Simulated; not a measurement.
## Deforming BP

```
B P
1.0
     0.00000    2.26900    2.26900
     2.26900    0.00000    2.26900
     2.26900    2.26900    0.00000
B P
1 1
Direct
  0.00000 0.00000 0.00000
  0.75000 0.75000 0.75000
```

Atoms are numbered in the order listed.

The cell is COD entry 9008835, as deposited and not checked against the literature; nothing was relaxed.

Theory: DFT, PBE, all-electron PAW with datasets made for the crystal, scalar-relativistic.

Numerical set-up: a Γ-centred 15×15×15 k mesh, Fermi–Dirac smearing of 0.05 eV, cutoff 280 eV (chosen by the program for this cell), no spin polarisation.

The unchanged cell is at 1.08 GPa.

Semilocal functionals give too small gaps.

x, y and z are the Cartesian axes of the cell as listed; fractional coordinates follow a strain, and an engineering shear is twice the off-diagonal strain component.

Vzz stands for the principal value of largest size of the field-gradient tensor, whatever its axis.

(1) With this change (xy engineering shear strain of +1 %), what becomes of the energy and stress and forces and field gradients and gap?

(2) With this change (z strained by +2 % at fixed volume), what becomes of the energy and stress and field gradients and gap?

(3) With this change (atom 2 (P) moved by (0.0000, 0.0000, 0.1200) Å), what becomes of the energy and stress and forces and field gradients and gap?

With equal xy, yz and zx engineering shear strains of -3 %: energy change +21 meV/atom; stress change (xx, yy, zz, yz, xz, xy) 0.61, 0.61, 0.61, 6.53, 6.53, 6.53 GPa, compression positive; change of the force on B1 (0.277, 0.277, 0.277) eV/Å; Vzz in 10²¹ V/m²: B1 0 → -0.33 (η = 0.00), P2 0 → -1.52 (η = 0.00); gap on the k mesh 1.25 → 1.13 eV.

(4) With this change (equal xy, yz and zx engineering shear strains of -1 %), what becomes of the energy and stress and forces and field gradients and gap?

(5) With this change (equal xy, yz and zx engineering shear strains of +2 %), what becomes of the energy and stress and forces and field gradients and gap?

(6) With this change (equal xy, yz and zx engineering shear strains of -2 %), what becomes of the energy and stress and forces and field gradients and gap?

(7) With this change (equal xy, yz and zx engineering shear strains of +1 %), what becomes of the energy and stress and forces and field gradients and gap?

(8) With this change (equal xy, yz and zx engineering shear strains of +3 %), what becomes of the energy and stress and forces and field gradients and gap?

(9) What force constant does this one finite step give for P2 along its displacement (all its periodic images move with it)?

Answers

(1) Energy change under 1 meV/atom; stress change (xx, yy, zz, yz, xz, xy) 0.03, 0.03, 0.01, 0.00, 0.00, -2.06 GPa, compression positive; change of the force on B1 (0.000, 0.000, -0.074) eV/Å; Vzz in 10²¹ V/m²: B1 0 → -0.06 (η = 0.98), P2 0 → -0.24 (η = 1.00); gap on the k mesh 1.25 → 1.23 eV.

(2) Energy change +6 meV/atom; stress change (xx, yy, zz, yz, xz, xy) 2.75, 2.75, -5.53, 0.00, 0.00, 0.00 GPa, compression positive; Vzz in 10²¹ V/m²: B1 0 → 0.03 (η = 0.00), P2 0 → 0.15 (η = 0.00); gap on the k mesh 1.25 → 1.02 eV.

(3) Energy change +68 meV/atom; stress change (xx, yy, zz, yz, xz, xy) 1.80, 1.80, 0.14, 0.00, 0.00, 6.13 GPa, compression positive; change of the force on P2 (0.000, 0.000, -2.250) eV/Å; Vzz in 10²¹ V/m²: B1 0 → -0.31 (η = 0.78), P2 0 → -1.52 (η = 0.70); gap on the k mesh 1.25 → 0.18 eV.

(4) Energy change +2 meV/atom; stress change (xx, yy, zz, yz, xz, xy) 0.07, 0.07, 0.07, 2.10, 2.10, 2.10 GPa, compression positive; change of the force on B1 (0.079, 0.079, 0.079) eV/Å; Vzz in 10²¹ V/m²: B1 0 → -0.11 (η = 0.00), P2 0 → -0.49 (η = 0.00); gap on the k mesh 1.25 → 1.22 eV.

(5) Energy change +9 meV/atom; stress change (xx, yy, zz, yz, xz, xy) 0.25, 0.25, 0.25, -4.00, -4.00, -4.00 GPa, compression positive; change of the force on B1 (-0.126, -0.126, -0.126) eV/Å; Vzz in 10²¹ V/m²: B1 0 → 0.22 (η = 0.00), P2 0 → 0.94 (η = 0.00); gap on the k mesh 1.25 → 1.19 eV.

(6) Energy change +9 meV/atom; stress change (xx, yy, zz, yz, xz, xy) 0.27, 0.27, 0.27, 4.27, 4.27, 4.27 GPa, compression positive; change of the force on B1 (0.171, 0.171, 0.171) eV/Å; Vzz in 10²¹ V/m²: B1 0 → -0.22 (η = 0.00), P2 0 → -1.00 (η = 0.00); gap on the k mesh 1.25 → 1.19 eV.

(7) Energy change +2 meV/atom; stress change (xx, yy, zz, yz, xz, xy) 0.06, 0.06, 0.06, -2.03, -2.03, -2.03 GPa, compression positive; change of the force on B1 (-0.068, -0.068, -0.068) eV/Å; Vzz in 10²¹ V/m²: B1 0 → 0.11 (η = 0.00), P2 0 → 0.48 (η = 0.00); gap on the k mesh 1.25 → 1.23 eV.

(8) Energy change +20 meV/atom; stress change (xx, yy, zz, yz, xz, xy) 0.56, 0.56, 0.56, -5.90, -5.90, -5.90 GPa, compression positive; change of the force on B1 (-0.174, -0.174, -0.174) eV/Å; Vzz in 10²¹ V/m²: B1 0 → 0.33 (η = 0.00), P2 0 → 1.38 (η = 0.00); gap on the k mesh 1.25 → 1.13 eV.

(9) k = −ΔF·u/|u|² = 18.75 eV/Å², so the force pulls the atom back.

Timing: 10 timed runs behind this (inputs of 2 atoms) took 16 to 32 s of wall time each (median 19 s), on one thread of various Arm Neoverse and Intel Xeon processors (where recorded). Some hosts were shared, and the program was a development build.
